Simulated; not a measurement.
RbCaH3:

```xyz
5
Lattice="4.5470 0.0000 0.0000 0.0000 4.5470 0.0000 0.0000 0.0000 4.5470" Properties=species:S:1:pos:R:3 pbc="T T T"
Rb    0.0000    0.0000    0.0000
Ca    2.2735    2.2735    2.2735
H     2.2735    2.2735    0.0000
H     2.2735    0.0000    2.2735
H     0.0000    2.2735    2.2735
```

- Program: an electronic-structure code
- Task: single point
- Functional: PBE
- Potentials or basis: built-in PAW
- Cutoff: 420 eV (not typed: the program's choice for these potentials)
- k mesh: 6 × 6 × 6
- Occupations: fermi-dirac, width 0.05 eV
- Spin: no spin polarisation

On this cell: pressure -0.1 GPa; largest force zero by symmetry; band gap on the k mesh 3.28 eV, direct.

The same run follows on a disturbed copy (atoms moved at random, drawn with an rms of 0.05 Å):

```xyz
5
Lattice="4.5470 0.0000 0.0000 0.0000 4.5470 0.0000 0.0000 0.0000 4.5470" Properties=species:S:1:pos:R:3 pbc="T T T"
Rb    0.0664   -0.0224    0.0163
Ca    2.2420    2.3081    2.2808
H     2.2453    2.2783   -0.0097
H     2.2729    0.0114    2.2319
H     0.0224    2.2791    2.3207
```

Question: What changes?

Answer: The energy moves by +2.8 meV/atom; pressure -0.1 GPa; largest force 0.321 eV/Å; band gap on the k mesh 3.28 eV, direct.

Forces in eV/Å, atoms in the order of the input:
```
Rb  -0.090  0.057 -0.013
Ca   0.278 -0.154 -0.051
H    0.006  0.018  0.069
H   -0.009  0.061  0.022
H   -0.184  0.018 -0.027
```

A k mesh can miss the band edges.

Timing: of two timed runs behind this (PBE single point; inputs of 5 atoms), the shorter took 1.2 s of wall time and the longer 7.2 s, on 2 threads of Intel Xeon at 2.7 GHz. Launch command: `dft run input.yaml --threads 2 --pin off --max-ram 5120MiB --backend cpu --events-out ev --progress --plain --runs-dir out`. The hosts were shared with other jobs. The program was a development build.
